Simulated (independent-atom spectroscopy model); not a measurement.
Simulated ion backscattering from a thin film (Rutherford cross sections with L'Ecuyer screening, mean atomic weights, no energy loss or resonances); ideal resolution, and atoms about as light as the ion give no peak. Conditions: 1 MeV ⁴He ions, scattering angle 150°.

Question: Which composition gives this spectrum?

```tsv
energy (keV)	relative intensity
385	4.3
538	2.6
922	100.0
```

In this model the signal per atom, relative to the largest, is 0.0108 for the peak at 385, 0.0258 for the peak at 538, 1.00 for the peak at 922.

A. Mg₂W₃O₆
B. MgWO₄
C. Mg₃WO₆
D. MgW₄O₁₂

Answer: B. Assignments: 385 O, 538 Mg, 922 W. Intensity over signal per atom gives O 4.3/0.0108 ≈ 400, Mg 2.6/0.0258 ≈ 100, W 100.0/1.00 ≈ 100, in the ratio 4 : 1 : 1.
